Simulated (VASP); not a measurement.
# ZrS (Fm-3m) in VASP: reference runs, part 2 of 2

VASP 6.6.1.

## (6) Equation of state, PBEsol, 18.45 Å³/atom (volume scaled by 1.02)

INCAR reads:

```
PREC     = Accurate       # precision mode
ENCUT    = 520            # plane-wave cutoff, eV
EDIFF    = 1E-7           # SCF threshold, eV
ISMEAR   = -1             # smearing method
SIGMA    = 0.05           # smearing width, eV
LREAL    = False          # projectors in reciprocal space
LASPH    = True           # aspherical terms in the spheres
NELM     = 80             # most SCF steps
ALGO     = Normal         # electronic algorithm
ISIF     = 2              # what is computed and relaxed
LWAVE    = False          # write WAVECAR
LCHARG   = False          # write CHGCAR
GGA      = PS             # functional
NBANDS   = 16             # bands
```

KPOINTS reads:

```
Automatic mesh
0
Gamma
  9 9 9
```

POSCAR reads:

```
ZrS
1.0
    0.0000000000      2.6423846126      2.6423846126
    2.6423846126      0.0000000000      2.6423846126
    2.6423846126      2.6423846126      0.0000000000
Zr S
1 1
Direct
    0.0000000000      0.0000000000      0.0000000000
    0.5000000000      0.5000000000      0.5000000000
```

Potentials or basis: VASP PAW PBE potentials, release 64 (Zr_sv, S).

Launch:

```console
$ cat potpaw_PBE.64/Zr_sv/POTCAR potpaw_PBE.64/S/POTCAR > POTCAR
$ mpirun -np 1 vasp_std > vasp.out
```

OUTCAR:

```text
PREC = Accurate
   ENCUT = 520
   EDIFF = 1E-7
   ISMEAR = -1
   LREAL = False
   LASPH = True
   NELM = 80
   ISIF = 2
   GGA = PS

 Found     35 irreducible k-points:

 Following reciprocal coordinates:
            Coordinates               Weight
  0.000000  0.000000  0.000000      1.000000
  0.111111  0.000000  0.000000      8.000000
  0.222222  0.000000  0.000000      8.000000
  0.333333  0.000000  0.000000      8.000000
  0.444444  0.000000  0.000000      8.000000
  0.111111  0.111111  0.000000      6.000000
[... 80 lines left out ...]
      6       6.8506      2.00000
[... 91 lines left out ...]
      3     -17.5803      2.00000
      4     -17.5803      2.00000
      5      -5.1807      2.00000
      6       5.4830      2.00000
[... 8 lines left out ...]
     15      18.1341      0.00000
     16      21.2860      0.00000

 [... further k-points ...]
[... 5 lines left out ...]
  --------------------------------------------------------------------------------------
  -------------------------------------------------------------------------------------
  Total       -1.9663866     -1.9663866     -1.9663866      0.0000000      0.0000000     -0.0000000
  in kB      -85.3810297    -85.3810297    -85.3810297      0.0000000      0.0000000     -0.0000000
  external PRESSURE =     -85.3810297 kB  Pullay stress =       0.0000000 kB

 VOLUME and BASIS-vectors are now :
 -----------------------------------------------------------------------------
  energy-cutoff  :      520.00
  volume of cell :       36.90
      direct lattice vectors                 reciprocal lattice vectors
     0.000000000  2.642384613  2.642384613    -0.189223021  0.189223021  0.189223021
     2.642384613  0.000000000  2.642384613     0.189223021 -0.189223021  0.189223021
     2.642384613  2.642384613  0.000000000     0.189223021  0.189223021 -0.189223021

 POSITION                                       TOTAL-FORCE (eV/Angst)
 -----------------------------------------------------------------------------------
      0.00000      0.00000      0.00000        -0.000000     -0.000000     -0.000000
      2.64238      2.64238      2.64238         0.000000      0.000000      0.000000
 -----------------------------------------------------------------------------------
    total drift:                                0.000000      0.000000      0.000000

  FREE ENERGIE OF THE ION-ELECTRON SYSTEM (eV)
  ---------------------------------------------------
  free  energy   TOTEN  =       -16.4473107034 eV

  energy  without entropy=      -16.4350001702  energy(sigma->0) =      -16.44115544
```

stdout:

```text
POSCAR found type information on POSCAR ZrS
 POSCAR found :  2 types and       2 ions
 scaLAPACK will be used
 -----------------------------------------------------------------------------
|                                                                             |
|                                                                             |
|     You enforced a specific xc type in the INCAR file but a different       |
|     I HOPE YOU KNOW WHAT YOU ARE DOING!                                     |
|                                                                             |
 -----------------------------------------------------------------------------

 LDA part: xc-table for (Slater+PW92), standard interpolation
 POSCAR, INCAR and KPOINTS ok, starting setup
 FFT: planning ... GRIDC
 FFT: planning ... GRID_SOFT
 FFT: planning ... GRID
 WAVECAR not read
 entering main loop
```

What came out:

| Item | Value |
| --- | --- |
| Free energy | -16.4473 eV |
| Pressure | -8.5 GPa |
| Band gap on the k mesh | none (metal or under the smearing width) |

Caveat: the PAW data sets were made with another functional, which shifts forces and pressure a little.

## (7) Equation of state, PBEsol, 18.81 Å³/atom (volume scaled by 1.04)

INCAR is that of step 6.

KPOINTS is that of step 6.

POSCAR reads:

```
ZrS
1.0
    0.0000000000      2.6595434350      2.6595434350
    2.6595434350      0.0000000000      2.6595434350
    2.6595434350      2.6595434350      0.0000000000
Zr S
1 1
Direct
    0.0000000000      0.0000000000      0.0000000000
    0.5000000000      0.5000000000      0.5000000000
```

Launch:

```console
$ cat potpaw_PBE.64/Zr_sv/POTCAR potpaw_PBE.64/S/POTCAR > POTCAR
$ mpirun -np 1 vasp_std > vasp.out
```

The run converged. Its results:

```
Free energy            : -16.4045 eV
Pressure               : -10.5 GPa
Band gap on the k mesh : none (metal or under the smearing width)
```

Caveat: the PAW data sets were made with another functional, which shifts forces and pressure a little.

## (8) Equation of state, PBEsol, 19.17 Å³/atom (volume scaled by 1.06)

INCAR is that of step 7.

KPOINTS is that of step 7.

POSCAR reads:

```
ZrS
1.0
    0.0000000000      2.6764836589      2.6764836589
    2.6764836589      0.0000000000      2.6764836589
    2.6764836589      2.6764836589      0.0000000000
Zr S
1 1
Direct
    0.0000000000      0.0000000000      0.0000000000
    0.5000000000      0.5000000000      0.5000000000
```

Launch:

```console
$ cat potpaw_PBE.64/Zr_sv/POTCAR potpaw_PBE.64/S/POTCAR > POTCAR
$ mpirun -np 1 vasp_std > vasp.out
```

It converged, with:

```yaml
Free_energy: -16.3531 eV
Pressure: -12.3 GPa
Band_gap_on_the_k_mesh: none (metal or under the smearing width)
```

Caveat: the PAW data sets were made with another functional, which shifts forces and pressure a little.

## (9) Single point, PBEsol (atoms moved at random, drawn with an rms of 0.05 Å)

INCAR is that of step 8.

KPOINTS is that of step 8.

POSCAR reads:

```
ZrS
1.0
    0.0000000000      2.6250000000      2.6250000000
    2.6250000000      0.0000000000      2.6250000000
    2.6250000000      2.6250000000      0.0000000000
Zr S
1 1
Direct
    0.0058330000      0.0148380000     -0.0148130000
    0.5021990000      0.4925950000      0.4942900000
```

Potentials or basis: VASP PAW PBE potentials, release 64 (Zr_sv, S).

Launch:

```console
$ cat potpaw_PBE.64/Zr_sv/POTCAR potpaw_PBE.64/S/POTCAR > POTCAR
$ mpirun -np 1 vasp_std > vasp.out
```

It converged, with:

```
Free energy            : -16.4672 eV
Pressure               : -5.9 GPa
Largest force          : 0.355 eV/Å
Band gap on the k mesh : none (metal or under the smearing width)
```

Forces in eV/Å, atoms in the order of the input:
```
Zr  -0.152  0.062 -0.314
S    0.152 -0.062  0.314
```

Stress tensor (GPa, compression positive):
```
-6.13  0.03 -0.13
 0.03 -6.35  0.05
-0.13  0.05 -5.33
```

Levels at points of the mesh, in eV from the Fermi level:
| k point | band 7 | band 8 | band 9 | band 10 | band 11 | band 12 |
| --- | --- | --- | --- | --- | --- | --- |
| (0.00, 0.00, 0.00) | -3.49 | -3.49 | -1.29 | -1.24 | -1.22 | -0.59 |

Caveat: the PAW data sets were made with another functional, which shifts forces and pressure a little.

## (10) Equation of state, PBEsol

This step only gathers the single runs of the series.

What came out:

```yaml
Equilibrium_volume: 17.26 Å³/atom
Bulk_modulus: 148 GPa
Pressure_derivative_of_the_bulk_modulus: 4.5
```

Energy against volume, from the lowest point:
| volume (Å³/atom) | energy (meV/atom) |
| --- | --- |
| 17.003 | 1.58 |
| 17.364 | 0.00 |
| 17.726 | 5.19 |
| 18.088 | 16.42 |
| 18.450 | 33.03 |
| 18.811 | 54.45 |
| 19.173 | 80.12 |

Caveat: the PAW data sets were made with another functional, which shifts forces and pressure a little.

## (11) Overview

| task | cell | gap on the mesh (eV) | pressure (GPa) |
| --- | --- | --- | --- |
| single point | as given | none | -6.3 |
| single point | atoms moved at random, drawn with an rms of 0.05 Å | none | -5.9 |
| equation of state | as given | - | - |

Alike in all rows: level PBEsol; potentials or basis VASP PAW PBE potentials, release 64 (Zr_sv, S); no spin polarisation; k mesh 9 × 9 × 9; cutoff (eV) 520; smearing fermi-dirac 0.05 eV.

Caveats: the PAW data sets were made with another functional, which shifts forces and pressure a little.

Total energies depend on the potentials used, so only differences within one code and one set of settings carry meaning.
